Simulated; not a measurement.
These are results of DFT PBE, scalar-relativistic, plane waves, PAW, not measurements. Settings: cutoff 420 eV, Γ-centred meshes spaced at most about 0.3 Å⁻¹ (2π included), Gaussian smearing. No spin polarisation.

Each guess is relaxed in cell and atoms at zero pressure, on a coarse mesh first where it starts far from rest and then on a converged one. The steps can't lower the symmetry of the start, but it can rise. Energies are static (0 K, no zero-point motion).

Two unrelaxed guesses for LuCl₃:

A.

```
Lu Cl
1.0
     0.00000    3.69645    3.69645
     3.69645    0.00000    3.69645
     3.69645    3.69645    0.00000
Lu Cl
1 3
Direct
  0.00000 0.00000 0.00000
  0.25000 0.25000 0.25000
  0.75000 0.75000 0.75000
  0.50000 0.50000 0.50000
```

B.

```
Lu Cl
1.0
    -3.03359    3.03359    3.03359
     3.03359   -3.03359    3.03359
     3.03359    3.03359   -3.03359
Lu Cl
1 3
Direct
  0.00000 0.00000 0.00000
  0.00000 0.50000 0.50000
  0.50000 0.00000 0.50000
  0.50000 0.50000 0.00000
```

Question: Which guess leads to the lower structure, and by how much?

Answer: A ends lower, by 0.36 eV/atom. A: Fm-3m at 25.3 Å³/atom → Fm-3m (BiF3 (D0_3) type) at 20.2 Å³/atom; B: Im-3m at 27.9 Å³/atom → Im-3m at 24.6 Å³/atom. Counting Cl atoms around Lu (those within 1.25 times the shortest such distance or 1.15 times the sum of covalent radii; a plus sign parts nearer from farther groups), the end of A has Lu 8+6 and the end of B has Lu 6. End of A. Conventional cell: a = 6.861 Å. Lu is surrounded by 8 Cl at 2.97 Å and 6 Cl at 3.43 Å; Cl on a site of symmetry -43m is surrounded by 4 Cl at 2.97 Å, 4 Lu at 2.97 Å and 6 Cl at 3.43 Å; Cl on a site of symmetry m-3m is surrounded by 8 Cl at 2.97 Å and 6 Lu at 3.43 Å. End of B. Conventional cell: a = 5.819 Å. Lu has 6 Cl at 2.91 Å; around Cl lie 2 Lu at 2.91 Å and 4 Cl at 2.91 Å.

Ends held by symmetry can be saddle points. Neither end is the lowest form computed: that has space group P6_3/mmc (No. 194), is reached from a Materials Project cell and lies 0.66 eV/atom below the better end. Some types were kept out of the candidates beforehand, so the set may lack a known form.
